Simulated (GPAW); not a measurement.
Crystal: B2W.

```
W B
1.0
     3.02000    0.00000    0.00000
    -1.51000    2.61540    0.00000
     0.00000    0.00000    3.05000
W B
1 2
Direct
  0.00000 0.00000 0.00000
  0.66667 0.33333 0.50000
  0.33333 0.66667 0.50000
```

Base run:

* Program: GPAW 26.7.0
* Functional: PBEsol
* Potentials or basis: PAW data sets generated in the run's folder for this functional
* Cutoff: 800 eV
* Basis: pw
* k mesh: 8 × 8 × 7
* Occupations: fermi-dirac, width 0.05 eV
* Spin: no spin polarisation

Its results: pressure 29.4 GPa.

The run is repeated on the same cell with these changes: functional from PBEsol to LDA; potentials or basis from PAW data sets generated in the run's folder for this functional to the program's PAW data sets (release 1.2.1) made for this functional. What comes out?

Pressure 21.0 GPa.

Caveats: the pressure on the cell as given is tens of GPa (some runs).

Not every run made on this cell is shown here.

Wall time of the runs with 3 atoms in the input: LDA band structure, 25 s; PBEsol band structure, 29 s. They ran on one thread of Arm Neoverse V2. This isn't a like-for-like benchmark. The hosts were shared with other jobs.
